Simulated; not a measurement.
# EuZn2P2 (P-3m1): magnetic orders compared

One table from this session's results is given with a row withheld; the runs are named, their logs left out.

Method: DFT PBE+U (U_eff = 6 eV on Eu 4f), scalar-relativistic, plane waves, PAW.

## Starting point

Symmetry: P-3m1, No. 164, trigonal system. The conventional cell has a = 4.096 Å, b = 4.096 Å, c = 7.007 Å, α = 90.00°, β = 90.00°, γ = 120.00°. Eu (site symmetry -3m) has 6 P at 3.03 Å as nearest neighbours. Zn (site symmetry 3m) is surrounded by 4 P at 2.46 to 2.53 Å. P (site symmetry 3m) is surrounded by 4 Zn at 2.46 to 2.53 Å and 3 Eu at 3.03 Å.

Structure file:

```cif
data_structure
_symmetry_space_group_name_H-M 'P-3m1'
_symmetry_Int_Tables_number 164
_cell_length_a 4.0956
_cell_length_b 4.0956
_cell_length_c 7.0071
_cell_angle_alpha 90.000
_cell_angle_beta 90.000
_cell_angle_gamma 120.000
_cell_volume 101.79
loop_
_atom_site_label
_atom_site_type_symbol
_atom_site_symmetry_multiplicity
_atom_site_Wyckoff_symbol
_atom_site_fract_x
_atom_site_fract_y
_atom_site_fract_z
_atom_site_occupancy
Eu1 Eu 1 a 0.00000 0.00000 0.00000 1
Zn1 Zn 2 d 0.66667 0.33333 0.36778 1
P1 P 2 d 0.66667 0.33333 0.72942 1
```

This cell comes from an earlier session at PBE+U (U_eff = 6 eV on Eu 4f): 20.358 Å³/atom at 0.00 GPa, on a 12×12×6 mesh.

Set-up of the first run:

input.yaml reads:

```yaml
crystal:
  lattice:
    - [4.0955623601, 0.0, 0.0]
    - [-2.04778118, 3.5468610466, 0.0]
    - [0.0, 0.0, 14.0142925154]
  atoms:
    - { symbol: Eu, position: [0.0, 0.0, 0.0], spin: 7.0 }
    - { symbol: Zn, position: [0.6666666667, 0.3333333333, 0.1838883052] }
    - { symbol: Zn, position: [0.3333333333, 0.6666666667, 0.3161116948] }
    - { symbol: P, position: [0.6666666667, 0.3333333333, 0.3647115844] }
    - { symbol: P, position: [0.3333333333, 0.6666666667, 0.1352884156] }
    - { symbol: Eu, position: [0.0, 0.0, 0.5], spin: 7.0 }
    - { symbol: Zn, position: [0.6666666667, 0.3333333333, 0.6838883052] }
    - { symbol: Zn, position: [0.3333333333, 0.6666666667, 0.8161116948] }
    - { symbol: P, position: [0.6666666667, 0.3333333333, 0.8647115844] }
    - { symbol: P, position: [0.3333333333, 0.6666666667, 0.6352884157] }
basis:
  ecutwfc: 420
  ecutrho_ratio: 4
kpoints:
  mp_grid: { grid: [4, 4, 1] }
hamiltonian:
  xc: pbe
  hubbard: { sites: [{ species: Eu, l: f, u_eff: 6.0 }] }
scf:
  occupations: { method: gaussian, width: 0.05 }
output:
  forces: true
  stress: true
  eigenvalues: true
  populations: true
  hubbard: { sites: [{ species: Eu, l: f }] }
magnetization:
  spin_polarized: true
```

The run is started by

```bash
$ dft run input.yaml --threads 8 --pin off --max-ram 22528MiB --backend cpu --events-out ev --progress --plain --runs-dir out
```

Steps of the session up to this table: Coarse mesh, to find the state of the open shells; Ferromagnetic, larger cell; Antiferromagnetic, propagation vector (0, 0, 1/2); Antiferromagnetic, propagation vector (0, 1/2, 0); Antiferromagnetic, propagation vector (0, 1/2, 1/2).

One table of the session follows, with a row left open; its other results are not shown here.

| order | above the lowest (meV/atom) | gap on the mesh (eV) |
| --- | --- | --- |
| ferromagnetic | ? | ? |
| antiferromagnetic, propagation vector (0, 0, 1/2) | 0.0 | 0.47 |
| antiferromagnetic, propagation vector (0, 1/2, 0) | 1.1 | 0.53 |
| antiferromagnetic, propagation vector (0, 1/2, 1/2) | 1.2 | 0.53 |

**Question.** Estimate the row for ferromagnetic.

As computed: above the lowest (meV/atom): 0.1; gap on the mesh (eV): 0.30. In the column «above the lowest (meV/atom)» it lies between antiferromagnetic, propagation vector (0, 0, 1/2) (0.0) and antiferromagnetic, propagation vector (0, 1/2, 0) (1.1).

Caveats from the session: Only these orders were tried, at zero temperature; the one found in experiment may not be among them. Warnings in the runs' records: stability check not made.

Wall-clock times, where recorded: PBE+U fixed-volume relaxation (5 atoms), 17 s; PBE+U single point (12 runs, 10 atoms), 4.9 to 98 s each; PBE+U cell relaxation (10 atoms), 36 s. They ran on 8 threads of Arm Neoverse V2. This isn't a like-for-like benchmark. The hosts were shared, so the times are rough. The program was a development build.
